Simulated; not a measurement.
Runs of the program on TiHgO3. The structure is cubic, space group Pm-3m (No. 221). Conventional cell: a = 3.921 Å, b = 3.921 Å, c = 3.921 Å, α = 90.00°, β = 90.00°, γ = 90.00°. Around Hg (site symmetry m-3m) lie 12 O at 2.77 Å. Around Ti (site symmetry m-3m) lie 6 O at 1.96 Å. O (site symmetry 4/mmm) is surrounded by 2 Ti at 1.96 Å. The cell comes from a database or a generator and needn't be the stable form of this composition.

```csv
level,gap on the mesh (eV),pressure (GPa),relaxed volume (Å³/atom)
PBEsol+D3(BJ),none,0.0,11.33
PBEsol+D4,none,0.0,(a)
PBEsol,none,0.0,11.54
PBEsol+D3(BJ)-ATM,none,0.0,11.37
```

Alike in all rows: task relaxation of cell and atoms; potentials or basis built-in PAW; no spin polarisation; cell relaxed; k mesh 7 × 7 × 7; cutoff (eV) 420; smearing fermi-dirac 0.05 eV.

Fill in the values left out.

(a) 11.41.

Caveats: the plane-wave basis is chosen anew once the cell has moved, so the energies of steps on either side of that aren't comparable; semilocal functionals often make such compounds metallic where correlation or magnetic order opens a gap, which also shifts bond lengths; the PAW data sets come from PBE, with cores solved anew for the run's functional, which leaves a small shift of forces and pressure; pairwise dispersion overbinds metals, which lowers pressure and volume (some runs).

A k mesh can miss the band edges, and the runs leave out spin-orbit coupling on Hg.

A gap of «none» marks a metal or a gap under the smearing width.

Run times: 4 timed runs behind this (inputs of 5 atoms) needed 7.4 to 10 s of wall time each, on 2 threads of Arm Neoverse V2. Among them: PBEsol cell relaxation, 7.4 s; PBEsol+D3(BJ) cell relaxation, 8.1 s; PBEsol+D4 cell relaxation, 10 s. Launch command: `dft run input.yaml --threads 2 --pin off --max-ram 5632MiB --backend cpu --events-out ev --progress --plain --runs-dir out`. This isn't a like-for-like benchmark. The hosts were shared, and the program was a development build.
